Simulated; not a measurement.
**Energy landscape near a CaS structure**

The calculation used an electronic-structure code, DFT PBEsol, scalar-relativistic, plane waves, PAW.

Plane waves to 420 eV, a k mesh through Γ of 8×8×8 on the computed 2-atom cell and Gaussian smearing (0.02 eV); no spin polarisation.

Reference cell:

```xyz
2
Lattice="0.0000 2.8430 2.8430 2.8430 0.0000 2.8430 2.8430 2.8430 0.0000" Properties=species:S:1:pos:R:3 pbc="T T T"
Ca    0.0000    0.0000    0.0000
S     2.8430    2.8430    2.8430
```

Each variant moves atoms of this cell by the vectors given, if any (Å), and then applies a symmetric strain (tensor components, Cartesian axes). The reference cell isn't relaxed at this level. Energies are per atom at zero smearing, counted from the lowest variant. Pressure is positive in compression.

1. strain (xx yy zz yz xz xy, %) -0.63 -0.63 -0.63 0.00 0.00 0.00
2. strain (xx yy zz yz xz xy, %) -2.05 -1.97 -2.24 -0.20 -0.19 0.50; moves: Ca1 (0.101, 0.108, 0.025); S2 (-0.101, -0.108, -0.025)
3. strain (xx yy zz yz xz xy, %) 2.43 2.43 2.43 0.00 0.00 0.00
4. strain (xx yy zz yz xz xy, %) -5.10 0.91 -5.10 -0.65 1.20 -0.65; moves: Ca1 (-0.106, 0.000, 0.106); S2 (0.106, 0.000, -0.106)
5. strain (xx yy zz yz xz xy, %) 4.68 4.68 4.68 0.00 0.00 0.00
6. strain (xx yy zz yz xz xy, %) 1.20 1.20 1.20 0.00 0.00 0.00
7. strain (xx yy zz yz xz xy, %) 4.07 0.39 -1.26 0.98 -1.57 -0.72; moves: Ca1 (0.199, 0.006, 0.151); S2 (-0.199, -0.006, -0.151)

| result | ΔE (meV/atom) | P (GPa) | largest force (eV/Å) | gap on mesh (eV) |
| --- | --- | --- | --- | --- |
| A | 95.5 | 4.57 | 1.26 | 2.44 |
| B | 39.7 | -5.01 | 0.00 | 2.38 |
| C | 0.0 | -0.55 | 0.00 | 2.18 |
| D | 186.7 | 1.27 | 1.46 | 2.95 |
| E | 16.4 | -3.45 | 0.00 | 2.31 |
| F | 103.8 | -7.22 | 0.00 | 2.49 |
| G | 166.0 | 8.06 | 1.73 | 2.31 |

(1) Which variant gave which result?

## Answers

(1) A is 2, B is 3, C is 1, D is 7, E is 6, F is 5, G is 4.

Timing: 7 timed runs behind this (PBEsol single point; inputs of 2 atoms) needed 2.4 to 24 s of wall time each (median 2.6 s), on one thread (processor not recorded). Launch command: `dft run input.yaml --threads 1 --pin off --max-ram 1331MiB --backend cpu --events-out ev --progress --plain --runs-dir out`. The program was a development build.
